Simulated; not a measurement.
## Calculated ¹⁷O NMR of the central transition for Na2CrO4

Cell: a computed structure from the Materials Project (it need not be an observed phase).

Space group P-1 (No. 2); a = 5.5638, b = 5.7646, c = 8.8133 Å, α = 83.07°, β = 73.02°, γ = 65.76°.

| site | Wyckoff | site symmetry | x | y | z |
| --- | --- | --- | --- | --- | --- |
| Na1 | 2i | 1 | 0.5970 | 0.7200 | 0.1452 |
| Na2 | 2i | 1 | 0.7720 | 0.2463 | 0.4373 |
| Cr | 2i | 1 | 0.2971 | 0.2960 | 0.2542 |
| O7 | 2i | 1 | 0.5414 | 0.1836 | 0.0889 |
| O8 | 2i | 1 | 0.9976 | 0.4633 | 0.2154 |
| O9 | 2i | 1 | 0.2694 | 0.0490 | 0.3680 |
| O10 | 2i | 1 | 0.3830 | 0.4762 | 0.3471 |

One atom of each set is listed.

Computed with an electronic-structure code: DFT, r2SCAN, plane waves and PAW, scalar-relativistic, 500 eV cutoff, Γ-centred 4×4×3 k-points, Fermi–Dirac smearing 0.02 eV.

¹⁷O has I = 5/2 and Q = -25.58 mb (Pyykkö 2018); at 14.1 T its Larmor frequency is ν₀ = 81.4 MHz. Only the quadrupole interaction is simulated: positions count from each site's isotropic chemical shift, and J coupling is left out, as are shift anisotropy and dipolar coupling, which fast spinning averages.

(1) Simulate the second-order pattern (fast magic-angle spinning, Gaussian broadening 0.03 kHz) of site O8 (1 Cr at 1.66 Å; also 2 Na at 2.33–2.50 Å).

## Answers

(1) The calculation gives C_Q = -2.05 MHz and η = 0.11, so ν_Q = 0.307 MHz and the centre of gravity lies at -3.82 ppm (-0.311 kHz).

```json
{"offset (kHz)": "-0.8045", "height": "0"}
{"offset (kHz)": "-0.7717", "height": "4"}
{"offset (kHz)": "-0.7388", "height": "7"}
{"offset (kHz)": "-0.7060", "height": "7"}
{"offset (kHz)": "-0.6732", "height": "7"}
{"offset (kHz)": "-0.6403", "height": "7"}
{"offset (kHz)": "-0.6075", "height": "8"}
{"offset (kHz)": "-0.5746", "height": "8"}
{"offset (kHz)": "-0.5418", "height": "9"}
{"offset (kHz)": "-0.5089", "height": "34"}
{"offset (kHz)": "-0.4761", "height": "81"}
{"offset (kHz)": "-0.4432", "height": "76"}
{"offset (kHz)": "-0.4104", "height": "57"}
{"offset (kHz)": "-0.3776", "height": "51"}
{"offset (kHz)": "-0.3447", "height": "48"}
{"offset (kHz)": "-0.3119", "height": "48"}
{"offset (kHz)": "-0.2790", "height": "49"}
{"offset (kHz)": "-0.2462", "height": "52"}
{"offset (kHz)": "-0.2133", "height": "57"}
{"offset (kHz)": "-0.1805", "height": "69"}
{"offset (kHz)": "-0.1476", "height": "100"}
{"offset (kHz)": "-0.1148", "height": "89"}
{"offset (kHz)": "-0.0820", "height": "28"}
{"offset (kHz)": "-0.0491", "height": "0"}
```

At O8 V_zz points along its bond to Cr (within 4°).

The largest force is 1.2 eV/Å, so the atoms aren't at the calculated equilibrium and relaxing them would move these values.

Run time: the run behind this (14 atoms in its input) took 71 s on one thread of Arm Neoverse V2. The command was `dft run input.yaml --threads 1 --pin off --max-ram 2560MiB --backend cpu --events-out ev --progress --plain --runs-dir out`. The host was shared, so the time is rough. The program was a development build.
